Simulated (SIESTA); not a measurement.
TaGe2:

```xyz
9
Lattice="4.9748 0.0000 0.0000 -2.4874 4.3083 0.0000 0.0000 0.0000 6.7416" Properties=species:S:1:pos:R:3 pbc="T T T"
Ta   -1.2437    2.1542    1.1236
Ta    1.2437    2.1542    5.6180
Ta    2.4874    0.0000    3.3708
Ge    2.4874    2.8970    3.3708
Ge   -1.2652    3.6027    5.6180
Ge    1.2652    3.6027    1.1236
Ge    1.2222    0.7056    1.1236
Ge    3.7526    0.7056    5.6180
Ge    0.0000    1.4113    3.3708
```

The cell is a database's computed one.

- Program: SIESTA 5.4.2
- Task: single point
- Functional: PBEsol
- Potentials or basis: PseudoDojo 0.4 standard (PBEsol files)
- Basis: DZP (energy shift 0.003 Ry; two zetas on semicore shells)
- Grid cutoff: 800 Ry
- Energy shift: 0.003 Ry
- k mesh: 6 × 6 × 4
- Occupations: fermi-dirac, width 0.05 eV
- Spin: no spin polarisation

On this cell: pressure -0.2 GPa; largest force 0.071 eV/Å; band gap on the k mesh none (metal or under the smearing width).

The same run follows on a disturbed copy (atoms moved at random, drawn with an rms of 0.05 Å):

```
Ta Ge
1.0
     4.97482    0.00000    0.00000
    -2.48741    4.30832    0.00000
     0.00000    0.00000    6.74162
Ta Ge
3 6
Cartesian
  -1.2606 2.1916 1.1033
  1.2241 2.1145 5.6494
  2.4508 0.0142 3.3602
  2.5008 2.8977 3.4272
  -1.2638 3.6294 5.6615
  1.2414 3.6112 1.0961
  1.2197 0.7418 1.1619
  3.7717 0.7230 5.6007
  0.0179 1.4574 3.3589
```

**Question.** What changes?

**Answer.** The energy (extrapolated to zero smearing) moves by +9.1 meV/atom; pressure 0.1 GPa; largest force 0.662 eV/Å; band gap on the k mesh none (metal or under the smearing width).

Forces on the atoms (eV/Å):
```
Ta  -0.047 -0.418  0.491
Ta   0.161  0.549 -0.332
Ta   0.461 -0.092  0.348
Ge  -0.143  0.124 -0.391
Ge   0.091 -0.010 -0.376
Ge   0.120  0.246  0.427
Ge  -0.037 -0.148 -0.205
Ge  -0.289 -0.163  0.036
Ge  -0.322 -0.088  0.004
```

Stress tensor (GPa, compression positive):
```
-1.02 -0.15  0.04
-0.15 -0.32 -0.43
 0.04 -0.43  1.52
```

Caveats: short orbitals over semicore shells can move pressures by several GPa; the basis of atomic orbitals isn't converged, which shifts pressures, moduli and gaps.

Of two timed runs behind this (PBEsol single point; inputs of 9 atoms), the shorter took 7.9 min of wall time and the longer 8.3 min, on one thread of Arm Neoverse V1. Launch command of the longer: `siesta TaGe2.fdf > TaGe2.out 2>&1`. The hosts were shared with other jobs.
